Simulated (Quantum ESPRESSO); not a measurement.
# TaS2 (P-3m1) in Quantum ESPRESSO: notebook, part 2 of 2

Quantum ESPRESSO 7.5.

## 3. Relaxation of cell and atoms, PW86PBE+D4

run.py

```python
import numpy as np
from ase.calculators.espresso import Espresso, EspressoProfile
import spglib
from ase import Atoms
from ase.io import read

atoms = read('TaS2.cif')
cell, pos, num = spglib.standardize_cell((atoms.cell[:], atoms.get_scaled_positions(), atoms.numbers), to_primitive=True, symprec=1e-4)
atoms = Atoms(numbers=num, cell=cell, scaled_positions=pos, pbc=True)

input_data = {
    'control': {'calculation': 'scf', 'prefix': 'pwscf', 'outdir': './tmp', 'tprnfor': True, 'tstress': True, 'disk_io': 'low'},
    'system': {'ecutwfc': 58.0, 'nbnd': 19, 'input_dft': 'pw86pbe', 'occupations': 'smearing', 'smearing': 'fd', 'degauss': 0.00367493},
    'electrons': {'conv_thr': 6e-10, 'electron_maxstep': 120, 'mixing_beta': 0.5},
}
pseudopotentials = {'S': 'S.upf', 'Ta': 'Ta.upf'}
profile = EspressoProfile(command='pw.x', pseudo_dir='pseudo')
dft = Espresso(profile=profile, input_data=input_data, pseudopotentials=pseudopotentials, kpts=(9, 9, 5), koffset=(0, 0, 0))
from ase.calculators.mixing import SumCalculator
from dftd4.ase import DFTD4
d4 = DFTD4(method='pw86pbe')
atoms.calc = SumCalculator([dft, d4])

from ase.optimize import LBFGS
from ase.filters import FrechetCellFilter
done = LBFGS(FrechetCellFilter(atoms), trajectory='opt.traj').run(fmax=0.02, steps=30)
print('converged', done)
print('cell (A)', np.round(atoms.cell.cellpar(), 5))
print(f'energy {atoms.get_potential_energy():.8f} eV')
print('forces (eV/A)')
print(np.round(atoms.get_forces(), 6))
print('stress (eV/A^3, Voigt)')
print(np.round(atoms.get_stress(), 8))
print(f'Fermi level {dft.get_fermi_level():.4f} eV')
print(f'D4 part {d4.get_potential_energy(atoms):.8f} eV')
atoms.write('final.traj')
```

TaS2.cif

```cif
data_TaS2
_cell_length_a 3.35000000
_cell_length_b 3.35000000
_cell_length_c 5.86000000
_cell_angle_alpha 90.00000000
_cell_angle_beta 90.00000000
_cell_angle_gamma 120.00000000
_space_group_name_H-M_alt 'P-3m1'
_space_group_name_Hall '-P 3 2"'
_space_group_IT_number 164
loop_
_space_group_symop_operation_xyz
'x,y,z'
'-x,-y,-z'
'-y,x-y,z'
'y,-x+y,-z'
'-x+y,-x,z'
'x-y,x,-z'
'y,x,-z'
'-y,-x,z'
'x-y,-y,-z'
'-x+y,y,z'
'-x,-x+y,-z'
'x,x-y,z'
loop_
_atom_site_label
_atom_site_type_symbol
_atom_site_symmetry_multiplicity
_atom_site_Wyckoff_symbol
_atom_site_fract_x
_atom_site_fract_y
_atom_site_fract_z
_atom_site_occupancy
Ta1 Ta 1 a 0.0000000000 0.0000000000 0.0000000000 1
S1 S 2 d 0.6666666667 0.3333333333 0.7500000000 1
```

Potentials or basis: PseudoDojo 0.4.1 SR PBE standard.

On the command line:

```
$ OMP_NUM_THREADS=1 python run.py
```

Output:

```text
Step          Energy          fmax
LBFGS:    0    -2377.251074        1.478734
LBFGS:    1    -2377.345007        0.820939
LBFGS:    2    -2377.388686        0.052338
LBFGS:    3    -2377.388865        0.005395
converged True
cell (A) [  3.3883    3.3883    5.95137  90.       90.      120.     ]
energy -2377.38886529 eV
forces (eV/A)
[[ 0.        0.       -0.      ]
 [-0.        0.       -0.004335]
 [ 0.       -0.        0.004335]]
stress (eV/A^3, Voigt)
[-0.00014542 -0.00014542  0.00027354  0.         -0.          0.        ]
Fermi level 10.1841 eV
D4 part -1.07413292 eV
```

espresso.pwi:

```text
&CONTROL
   calculation      = 'scf'
   tstress          = .true.
   tprnfor          = .true.
   outdir           = './tmp'
   prefix           = 'pwscf'
   disk_io          = 'low'
   pseudo_dir       = 'pseudo'
/
&SYSTEM
   nbnd             = 19
   ecutwfc          = 58.0
   occupations      = 'smearing'
   degauss          = 0.00367493
   smearing         = 'fd'
   input_dft        = 'pw86pbe'
   ntyp             = 2
   nat              = 3
   ibrav            = 0
/
&ELECTRONS
   electron_maxstep = 120
   conv_thr         = 6e-10
   mixing_beta      = 0.5
/
&IONS
/
&CELL
/
&FCP
/
&RISM
/
ATOMIC_SPECIES
Ta 180.94788 Ta.upf
S 32.06 S.upf

K_POINTS automatic
9 9 5  0 0 0

CELL_PARAMETERS angstrom
3.38829511923036 -0.00000000361184 0.00000000000994
-1.69414756274313 2.93434964696639 -0.00000000000994
0.00000000001736 -0.00000000001002 5.95136563288746

ATOMIC_POSITIONS angstrom
Ta -0.0000000000 0.0000000000 -0.0000000000  
S 1.6941475586 0.9781165466 4.4136409092  
S -0.0000000021 1.9562330968 1.5377247237
```

espresso.pwo:

```text
This program is part of the open-source Quantum ESPRESSO suite
     for quantum simulation of materials; please cite
         "P. Giannozzi et al., J. Phys.:Condens. Matter 21 395502 (2009);
         "P. Giannozzi et al., J. Phys.:Condens. Matter 29 465901 (2017);
         "P. Giannozzi et al., J. Chem. Phys. 152 154105 (2020);
     in publications or presentations arising from this work. More details at

Warning: card &CELL ignored
Warning: card &FCP ignored
Warning: card &RISM ignored

     IMPORTANT: XC functional enforced from input :
     Exchange-correlation= PW86PBE
                           (   1   4  21   4   0   0   0)
     Any further DFT definition will be discarded
     Please, verify this is what you really want
[... 514 lines left out ...]

     The total energy is F=E-TS. E is the sum of the following terms:
     one-electron contribution =     -60.21763550 Ry
     hartree contribution      =      39.10108503 Ry
     xc contribution           =     -42.38546835 Ry
     ewald contribution        =    -111.15293290 Ry

     convergence has been achieved in   9 iterations

     Forces acting on atoms (cartesian axes, Ry/au):

     atom    1 type  1   force =     0.00000000    0.00000000    0.00000000
     atom    2 type  2   force =    -0.00000000    0.00000000    0.00002271
     atom    3 type  2   force =     0.00000000   -0.00000000   -0.00002271

     Total force =     0.000032     Total SCF correction =     0.000015
     SCF correction compared to forces is large: reduce conv_thr to get better values

     Computing stress (Cartesian axis) and pressure

          total   stress  (Ry/bohr**3)                   (kbar)     P=       28.85
   0.00019289   0.00000000  -0.00000000           28.38        0.00       -0.00
   0.00000000   0.00019289   0.00000000            0.00       28.38        0.00
  -0.00000000   0.00000000   0.00020259           -0.00        0.00       29.80

=------------------------------------------------------------------------------=
   JOB DONE.
=------------------------------------------------------------------------------=
```

Hardware: 1 thread of INTEL XEON PLATINUM 8581C at 2.10GHz (Emerald Rapids), shared host.

What came out:

```yaml
Free_energy: -2377.3891 eV
Relaxed_volume: 19.72 Å³/atom
Relaxed_cell: a = 3.388 Å, b = 3.388 Å, c = 5.951 Å, α = 90.00°, β = 90.00°, γ = 120.00°
Space_group_after_relaxing_to_0.05_Å: P-3m1 (No. 164)
Energy_gained_by_relaxing: 45.9 meV/atom
Ionic_steps: 4
Pressure_after_relaxing: 0.0 GPa
Largest_force_after_relaxing: 0.004 eV/Å
Band_gap_on_the_k_mesh: none (metal or under the smearing width)
Dispersion_energy_per_atom: -0.358 eV
```

Forces on the atoms (eV/Å):
```
Ta   0.000  0.000  0.000
S    0.000  0.000 -0.004
S    0.000  0.000  0.004
```

The path:
```csv
step,energy change (eV),largest force (eV/Å),pressure (GPa),volume (Å³)
1,0.0000,1.4787,9.77,56.95
2,-0.0939,0.8155,5.29,57.90
3,-0.1376,0.0516,0.30,59.09
4,-0.1378,0.0043,0.00,59.17
```

Final structure:
```xyz
3
Lattice="3.3883 0.0000 0.0000 -1.6941 2.9343 0.0000 0.0000 0.0000 5.9514" Properties=species:S:1:pos:R:3 pbc="T T T"
Ta    0.0000    0.0000    0.0000
S     1.6941    0.9781    4.4136
S     0.0000    1.9562    1.5377
```

Levels at points of the mesh, in eV from the Fermi level:
| k point | band 8 | band 9 | band 10 | band 11 | band 12 | band 13 | band 14 | band 15 | band 16 | band 17 |
| --- | --- | --- | --- | --- | --- | --- | --- | --- | --- | --- |
| (0.00, 0.00, 0.00) | -3.81 | -3.81 | -1.28 | -0.75 | -0.75 | 0.12 | 0.16 | 0.16 | 3.68 | 3.68 |

Caveat: the potentials were made for another functional, which shifts forces and pressure.
